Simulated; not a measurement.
# Hf3Te2 (I4/mmm): reference runs

Reference runs on Hf3Te2: the cell as given and a disturbed copy.

Program: an electronic-structure code. These are calculated values, not measurements. Logs are shortened: lines on timing, memory, paths and dates and some standing lists are left out, and cuts for length are marked.

## 1. Starting point

The structure is tetragonal, space group I4/mmm (No. 139). The conventional cell has a = 3.684 Å, b = 3.684 Å, c = 18.717 Å, α = 90.00°, β = 90.00°, γ = 90.00°. Around Hf (site symmetry 4/mmm) lie 2 Te at 3.04 Å and 8 Hf at 3.13 Å. Hf (site symmetry 4mm) is surrounded by 4 Te at 2.92 Å and 4 Hf at 3.13 Å. Around Te (site symmetry 4mm) lie 5 Hf at 2.92 to 3.04 Å.

The cell comes from a database or a generator and needn't be the stable form of this composition.

## 2. Single point, PBE

File input.yaml:

```yaml
crystal:
  lattice:
    - [-1.8418260314, 1.8418260314, 9.3584356443]
    - [1.8418260314, -1.8418260314, 9.3584356443]
    - [1.8418260314, 1.8418260314, -9.3584356443]
  atoms:
    - { symbol: Hf, position: [0.5, 0.5, 0.0] }
    - { symbol: Hf, position: [0.0924054, 0.0924054, 0.0] }
    - { symbol: Hf, position: [0.9075946, 0.9075946, 0.0] }
    - { symbol: Te, position: [0.66248323, 0.66248323, 0.0] }
    - { symbol: Te, position: [0.33751677, 0.33751677, 0.0] }
hamiltonian:
  xc: pbe
  pseudopotentials: { kind: paw }
kpoints:
  mp_grid: { grid: [10, 10, 10] }
scf:
  occupations: { method: fermi_dirac, width: 0.05 }
output:
  forces: true
  stress: true
  eigenvalues: true
  write_density: true
  write_potential: true
  elf: true
  volumetric_format: npy
```

Potentials or basis: built-in PAW.

The run is started by

```
$ dft run input.yaml --threads 2 --pin off --max-ram 5120MiB --backend cpu --events-out ev --progress --plain --runs-dir out
```

Standard output:

```text
Warning: RAYON_NUM_THREADS=2 ignored (pool sized by the plan → 2); use --threads N
basis.fft_grid_basis auto: the FFT boxes are laid along the combinations [[1, -1, 0], [0, 1, 0], [1, 0, 1]] of the cell's own vectors, 5.209, 9.714 and 3.684 Å long. The dense box has 36×72×25 points. Along the cell's own vectors, as sized, it would have 72×72×72, 5.76 times as many. Of the 16 symmetry operations that the crystal satisfies within crystal.symmetry.tolerance (time reversal apart; of a slab, those that keep its plane) the dense box along the cell's own vectors carries 16, and the one as laid loses 14 of those. basis.fft_grid_basis: typed keeps the cell's own vectors: state it where this run's energies or levels are differenced outside the engine with another run's, or held beside a run that keeps those vectors. Those combinations have planes normal to reciprocal vector 3, as the cell's own vectors have. Each planar average written beside output.write_density, output.write_potential has a row for each plane of the box: 25. The volumetric files lie along those combinations, not along the cell's own vectors: a cube or XSF file states them, and fields.json those of NumPy files.
Engine: dft, aarch64-unknown-linux-gnu
Pseudopotentials: kind: paw
Pseudopotential: Hf, paw, valence charge 26, recommended cutoff 420 eV (normal), Hf.paw
Pseudopotential: Te, paw, valence charge 16, recommended cutoff 420 eV (normal), Te.paw
Functional definition: PBE
  parameter kappa = 0.804
  parameter beta = 0.06672455060314922
  exchange = pbe_x(kappa = kappa, mu = beta*pi^2/3)
  correlation = pbe_c(beta = beta)
Crystal: 5 atoms, lattice volume = 126.987 Å³
Basis set: ecut = 420 eV, 2499 PW (Γ), FFT grids on a1−a2, a2, a1+a3, exchange–correlation on 72×144×50 points (8 copies of the dense FFT grid, shifted against one another)
Bands: 66, of which v1, the nominal top of the filled ones, is band 55 counted from 1 (54 counted from 0)
Symmetry: 16 space group operations
Space group: I4/mmm (ITA 139), of the structure as read, at distance tolerance 5.0e-5 Å
k-points: 102 of 1000
Non-local potential: Hf, projectors of the file, l = 0: 3, l = 1: 2, l = 2: 2, l = 3: 3
Non-local potential: Te, projectors of the file, l = 0: 2, l = 1: 2, l = 2: 2, l = 3: 2
PAW form: soft (Blöchl's): semilocal exchange-correlation on the pseudo side does not see the compensation charge
PAW one-centre angular grid: Hf, 590 points (default); XC on 64 Gauss nodes
PAW one-centre angular grid: Te, 590 points (default); XC on 64 Gauss nodes
Initial density: superposition of atomic densities (neutral atoms: chi_scale 0, normalization atom), corrected by the library's trained network
Initial wavefunctions: pseudopotential atomic-orbital guess
Functional: x = pbe(κ = 0.804, μ = 0.2195149727645171), c = pbe(β = 0.06672455060314922)
SCF iter   1: F=—  HF=-61127.015042 eV  |F-HF|=—  |Δ(HF+E_count)|=         —  Δρ=4.71e-3  dr2=1.72e-1  ethr=1.77e-3  ⟨swp⟩=6.0  Hψ=22235  notcnv=0  defer=36
preconditioner: auto → LDOS  [metal: Δε(μ)=0.058 eV  Ē_g=16.523 eV  σ=0.050 eV  W_gap=0.28  n_scr=42 (ndim 8)  ℏωp=30.2 eV  f_vac=0.073  D(μ)=2.32/eV (n_scr^D=12)  β→1.0]
SCF iter   2: F=—  HF=-61127.008375 eV  |F-HF|=—  |Δ(HF+E_count)|=   6.67e-3  Δρ=2.97e-3  dr2=1.03e-1  ethr=1.56e-4  ⟨swp⟩=3.0  Hψ=9910  notcnv=0  defer=249
SCF iter   3: F=—  HF=-61126.997469 eV  |F-HF|=—  |Δ(HF+E_count)|=   1.09e-2  Δρ=8.42e-4  dr2=2.76e-3  ethr=9.35e-5  ⟨swp⟩=2.1  Hψ=8271  notcnv=0  defer=249
SCF iter   4: F=—  HF=-61126.997190 eV  |F-HF|=—  |Δ(HF+E_count)|=   2.79e-4  Δρ=3.43e-4  dr2=1.56e-4  ethr=2.51e-6  ⟨swp⟩=2.0  Hψ=11714  notcnv=0  defer=249
SCF iter   5: F=—  HF=-61126.997129 eV  |F-HF|=—  |Δ(HF+E_count)|=   6.06e-5  Δρ=1.05e-4  dr2=1.69e-5  ethr=1.42e-7  ⟨swp⟩=2.0  Hψ=12070  notcnv=0  defer=249
SCF iter   6: F=—  HF=-61126.997125 eV  |F-HF|=—  |Δ(HF+E_count)|=   4.08e-6  Δρ=4.10e-5  dr2=1.34e-6  ethr=1.53e-8  ⟨swp⟩=2.0  Hψ=12274  notcnv=0  defer=249
SCF iter   7: F=—  HF=-61126.997126 eV  |F-HF|=—  |Δ(HF+E_count)|=   3.77e-7  Δρ=1.45e-5  dr2=2.07e-7  ethr=1.22e-9  ⟨swp⟩=2.0  Hψ=11805  notcnv=0  defer=249
SCF iter   8: F=-61126.997126 eV  HF=-61126.997126 eV  |F-HF|=6.72e-9  |Δ(HF+E_count)|=   3.55e-8  Δρ=3.02e-6  dr2=1.28e-8  ethr=9.09e-11  ⟨swp⟩=13.9  Hψ=44868  notcnv=0
SCF 1 converged in 8 iterations: F = -61126.997126 eV  dr2 = 1.28e-8
SCF converged after 8 iterations
Free energy (F): -61126.997126 eV
Harris-Foulkes:  -61126.997126 eV  (|F-HF|=6.72e-9)
Internal energy: -61126.977138 eV  (E = F + TS)
E sigma→0 (E₀):  -61126.987132 eV
Entropy (-TS):   -0.019988 eV (-3.998 meV/atom)
Fermi energy:    15.490829 eV
--- Per-component energies (eV) ---
  E_band       = -561.124079
  E_kinetic    = 1633.429888
  E_local      = -23945.406123  (includes V_loc(G=0)·N_el)
  E_nonlocal   = -4353.715764
  E_hartree    = 11800.635452
  E_xc         = -1149.474331
  E_vxc        = -1008.183738  (∫ρ·V_xc dr)
  E_paw        = -30106.516871  (= ΣΔE_a)
  E_vpaw       = 3511.477445  (= ΣTr[D̂ρ^β])
  E_aug_tail   = -0.000372  (compensation charges beyond the density's cutoff)
  E_ewald      = -15005.929017
  E_smearing   = -0.019988  (= −TS)
  E_closure    = 0.000000  (closes the sum)
  Σ components = -61126.997126   (vs F -61126.997126, Δ=0.00e0)
--- Forces (eV/Å), atoms counted from 1 ---
  atom   1  Hf     0.00000000    -0.00000000     0.00000000
  atom   2  Hf     0.00000000    -0.00000000    -0.23700852
  atom   3  Hf    -0.00000000     0.00000000     0.23700852
  atom   4  Te     0.00000000     0.00000000     0.21329371
  atom   5  Te     0.00000000     0.00000000    -0.21329371
  max |Σ_I F_I| component: 5.55e-17 eV/Å
--- Stress (GPa, compression-positive) ---
        1.861458       0.000000       0.000000
        0.000000       1.861458       0.000000
        0.000000       0.000000       0.839955
  P = ⅓ Tr σ = 1.5210 GPa (15.210 kbar)
--- Band table (eV; the first three rows and the last of 102) ---
  k-point 0: bands = ["-46.6147", "-46.6099", "-46.0783", "-21.5969", "-21.5961", "-21.5878", "-21.5876", "-21.5876", "-21.5875", "-21.5865", "-21.5865", "-21.5813", "-21.5810", "-15.3318", "-15.3011", "-15.3011", "-15.2989", "-15.2463", "-15.2463", "-14.8580", "-14.5856", "-14.5856", "2.6134", "3.0435", "3.4049", "3.4049", "3.4097", "3.4097", "3.4102", "3.4108", "3.4165", "3.4184", "3.4192", "3.4215", "3.4215", "3.4232", "3.4232", "3.4678", "3.9129", "3.9280", "3.9280", "3.9467", "3.9535", "3.9751", "3.9751", "9.2993", "11.7184", "11.9884", "13.2758", "13.8285", "13.8285", "14.0938", "14.0938", "14.4695", "16.6895", "16.7090", "16.7090", "17.0900", "17.5529", "17.5548", "17.7572", "17.9957", "17.9957", "18.9923", "19.2301", "20.1407"]
  k-point 1: bands = ["-46.6139", "-46.6094", "-46.0783", "-21.5962", "-21.5954", "-21.5890", "-21.5887", "-21.5880", "-21.5871", "-21.5869", "-21.5862", "-21.5795", "-21.5792", "-15.3498", "-15.3132", "-15.3129", "-15.2842", "-15.2552", "-15.2548", "-14.8398", "-14.6014", "-14.5901", "2.7772", "3.1629", "3.4042", "3.4052", "3.4088", "3.4091", "3.4103", "3.4105", "3.4164", "3.4176", "3.4202", "3.4211", "3.4219", "3.4225", "3.4301", "3.4939", "3.9162", "3.9269", "3.9275", "3.9480", "3.9532", "3.9749", "3.9751", "9.5334", "11.7530", "11.9619", "12.9742", "12.9946", "13.2844", "13.8015", "14.0741", "15.1202", "16.2469", "16.3857", "16.8305", "16.9257", "17.5569", "17.6513", "17.8334", "18.3668", "18.3957", "18.7819", "19.3710", "20.4093"]
  k-point 2: bands = ["-46.6118", "-46.6081", "-46.0779", "-21.5943", "-21.5936", "-21.5913", "-21.5910", "-21.5890", "-21.5877", "-21.5869", "-21.5867", "-21.5748", "-21.5746", "-15.3588", "-15.3517", "-15.3443", "-15.2891", "-15.2769", "-15.2504", "-14.8190", "-14.6286", "-14.6015", "3.1691", "3.3330", "3.4020", "3.4055", "3.4057", "3.4071", "3.4108", "3.4115", "3.4163", "3.4196", "3.4197", "3.4208", "3.4211", "3.4231", "3.4856", "3.6839", "3.9245", "3.9260", "3.9355", "3.9511", "3.9574", "3.9746", "3.9752", "10.1928", "11.5185", "11.6056", "12.0100", "12.3087", "12.7251", "13.4557", "14.2729", "15.1893", "15.3222", "15.7319", "17.0692", "17.2815", "17.6286", "17.8255", "18.3537", "18.6361", "18.8586", "19.1587", "19.4291", "20.3667"]
  k-point 101: bands = ["-46.6147", "-46.6099", "-46.0783", "-21.5970", "-21.5961", "-21.5878", "-21.5876", "-21.5876", "-21.5875", "-21.5865", "-21.5865", "-21.5813", "-21.5810", "-15.3317", "-15.3011", "-15.3011", "-15.2990", "-15.2463", "-15.2463", "-14.8580", "-14.5856", "-14.5856", "2.7324", "2.9131", "3.4049", "3.4049", "3.4097", "3.4097", "3.4102", "3.4108", "3.4165", "3.4192", "3.4214", "3.4214", "3.4232", "3.4232", "3.4338", "3.4381", "3.9100", "3.9280", "3.9280", "3.9467", "3.9535", "3.9751", "3.9751", "10.0969", "10.2891", "12.5515", "13.2691", "13.8020", "13.8020", "14.1278", "14.1278", "14.4901", "16.6900", "16.7079", "16.7079", "17.4912", "17.4931", "17.5924", "17.7558", "17.9409", "17.9409", "18.3560", "19.3806", "20.4402"]
```

Run time: 40 s. Hardware: 2 threads of Arm Neoverse V1, shared host; peak memory 0.82 GiB.

What came out:

| Property | Result |
| --- | --- |
| Free energy | -61126.9971 eV |
| Pressure | 1.5 GPa |
| Largest force | 0.237 eV/Å |
| Band gap on the k mesh | none (metal or under the smearing width) |

Forces on the atoms (eV/Å):
```
Hf   0.000  0.000  0.000
Hf   0.000  0.000 -0.237
Hf   0.000  0.000  0.237
Te   0.000  0.000  0.213
Te   0.000  0.000 -0.213
```

Stress tensor (GPa, compression positive):
```
1.86 0.00 0.00
0.00 1.86 0.00
0.00 0.00 0.84
```

Levels at points of the mesh, in eV from the Fermi level:
| k point | band 51 | band 52 | band 53 | band 54 | band 55 | band 56 | band 57 | band 58 | band 59 | band 60 |
| --- | --- | --- | --- | --- | --- | --- | --- | --- | --- | --- |
| (0.00, 0.00, 0.00) | -1.66 | -1.40 | -1.40 | -1.02 | 1.20 | 1.22 | 1.22 | 1.60 | 2.06 | 2.06 |
| (0.00, 0.00, -0.50) | -2.94 | -2.30 | -0.69 | -0.68 | -0.25 | -0.25 | 0.93 | 1.77 | 3.23 | 3.43 |
| (0.00, -0.50, 0.00) | -2.19 | -1.94 | -1.03 | -0.79 | -0.11 | -0.03 | 1.37 | 2.13 | 2.21 | 2.22 |
| (-0.50, -0.50, -0.50) | -1.69 | -1.36 | -1.36 | -1.00 | 1.20 | 1.22 | 1.22 | 2.00 | 2.00 | 2.10 |

The run has no spin-orbit coupling, so splittings on Hf, Te are missing.

## 3. Single point, PBE (atoms moved at random, drawn with an rms of 0.05 Å)

File input.yaml:

```yaml
crystal:
  lattice:
    - [-1.8418260314, 1.8418260314, 9.3584356443]
    - [1.8418260314, -1.8418260314, 9.3584356443]
    - [1.8418260314, 1.8418260314, -9.3584356443]
  atoms:
    - { symbol: Hf, position: [0.508177, 0.494635, 0.000837] }
    - { symbol: Hf, position: [0.09865, 0.091268, 0.004134] }
    - { symbol: Hf, position: [0.911419, 0.906205, 0.000248] }
    - { symbol: Te, position: [0.663361, 0.662097, 0.001756] }
    - { symbol: Te, position: [0.345179, 0.337816, 0.012053] }
hamiltonian:
  xc: pbe
  pseudopotentials: { kind: paw }
kpoints:
  mp_grid: { grid: [10, 10, 10] }
scf:
  occupations: { method: fermi_dirac, width: 0.05 }
output:
  forces: true
  stress: true
  eigenvalues: true
```

Potentials or basis: built-in PAW.

The run is started by

```
$ dft run input.yaml --threads 2 --pin off --max-ram 5120MiB --backend cpu --events-out ev --progress --plain --runs-dir out
```

It took 3.6 min on 2 threads of Arm Neoverse V1, shared host; peak memory 2.6 GiB.

It converged, with:

```yaml
Free_energy: -61126.9859 eV
Pressure: 1.3 GPa
Largest_force: 0.419 eV/Å
Band_gap_on_the_k_mesh: none (metal or under the smearing width)
```

Forces in eV/Å, atoms in the order of the input:
```
Hf   0.085 -0.058 -0.326
Hf   0.001 -0.094 -0.277
Hf   0.065  0.197  0.010
Te  -0.047  0.104  0.403
Te  -0.104 -0.148  0.190
```

Stress tensor (GPa, compression positive):
```
1.70 0.01 0.08
0.01 1.69 0.31
0.08 0.31 0.49
```

Levels at points of the mesh, in eV from the Fermi level:
```csv
k point,band 51,band 52,band 53,band 54,band 55,band 56,band 57,band 58,band 59,band 60
"(0.00, 0.00, 0.00)",-1.65,-1.35,-1.34,-0.98,1.20,1.23,1.25,1.51,2.06,2.09
"(0.00, 0.00, -0.50)",-2.93,-2.31,-0.67,-0.66,-0.24,-0.24,0.94,1.75,3.22,3.42
"(0.00, -0.50, 0.00)",-2.21,-1.83,-1.04,-0.79,-0.11,-0.03,1.38,2.11,2.22,2.24
"(0.00, -0.50, -0.50)",-2.18,-1.84,-1.08,-0.78,-0.10,-0.02,1.37,2.15,2.18,2.25
"(-0.50, 0.00, 0.00)",-2.23,-1.83,-1.02,-0.80,-0.13,-0.03,1.38,2.14,2.18,2.24
"(-0.50, 0.00, -0.50)",-2.20,-1.84,-1.05,-0.79,-0.10,-0.03,1.38,2.12,2.22,2.24
"(-0.50, -0.50, 0.00)",-2.93,-2.31,-0.67,-0.66,-0.24,-0.24,0.94,1.75,3.22,3.43
"(-0.50, -0.50, -0.50)",-1.68,-1.31,-1.31,-0.96,1.20,1.23,1.24,1.88,2.03,2.12
```
